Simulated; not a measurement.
Energy ranking of Mn3C structures

Method: DFT PBE, scalar-relativistic, plane waves, PAW. All cells share a 420 eV cutoff and Γ-centred k meshes spaced at most 0.3 Å⁻¹ (0.19 for metals, 2π included).

These are static lattice energies at zero pressure. Only the structures computed here compete, so a lower one can exist. The k mesh leaves about 4 meV/atom of noise in metals. Magnetic atoms first started from parallel or listed moments, and other orders weren't tried. The functional can misorder magnetic and non-magnetic phases.

```
#       started from      space group  atoms  V (Å³/atom)  ΔE (meV/atom)  gap on mesh (eV)  net m per atom / largest site m (μB)
1      database cell    Pnma (No. 62)     16          9.1              0              0.00                           0.00 / 0.00
2   BiF3 (D0_3) type  Fm-3m (No. 225)      4          9.5            740              0.00                           0.28 / 2.18
3  Cu3Au (L1_2) type  Pm-3m (No. 221)      4          9.7            775              0.00                           1.19 / 1.56
```

The lowest structure: Space group Pnma (No. 62), orthorhombic, a = 4.923 Å, b = 6.688 Å, c = 4.440 Å. Around Mn on Wyckoff site d (8 atoms of the primitive cell) lie 2 C at 1.98–1.99 Å (next C at 2.35 Å); around Mn on Wyckoff site c (4 atoms of the primitive cell) lie 2 C at 1.95–1.98 Å; C has 6 Mn at 1.95–1.99 Å (next Mn at 2.35 Å). Its energy against the elements is -0.07 eV/atom. Energies over the elements count from the lowest elemental structures computed at the same level, with no empirical corrections.

```cif
data_structure
_symmetry_space_group_name_H-M 'Pnma'
_symmetry_Int_Tables_number 62
_cell_length_a 4.9232
_cell_length_b 6.6878
_cell_length_c 4.4402
_cell_angle_alpha 90.000
_cell_angle_beta 90.000
_cell_angle_gamma 90.000
_cell_volume 146.20
loop_
_atom_site_label
_atom_site_type_symbol
_atom_site_symmetry_multiplicity
_atom_site_Wyckoff_symbol
_atom_site_fract_x
_atom_site_fract_y
_atom_site_fract_z
_atom_site_occupancy
Mn1 Mn 8 d 0.68613 0.06609 0.34293 1
Mn2 Mn 4 c 0.53204 0.25000 0.83898 1
C1 C 4 c 0.87802 0.25000 0.06532 1
```

The second: Space group Fm-3m (No. 225), cubic, a = 5.332 Å. Mn on Wyckoff site b (1 atom of the primitive cell) has 8 Mn at 2.31 Å and 6 C at 2.67 Å; around Mn on Wyckoff site c (2 atoms of the primitive cell) lie 4 C at 2.31 Å, 4 Mn at 2.31 Å and 6 Mn at 2.67 Å; C has 8 Mn at 2.31 Å and 6 Mn at 2.67 Å.

Run times: 7 of the runs behind this (inputs of 2 to 29 atoms) needed 2.5 s to 7.3 min of wall time each (median 96 s), on 1 to 10 threads of various Arm Neoverse and Intel Xeon processors (where recorded). Launch command of the longest: `dft run input.yaml --threads 4 --pin off --max-ram 10240MiB --backend cpu --events-out ev --progress --plain --runs-dir out`. Some hosts were shared, so the times are rough. The program was a development build.
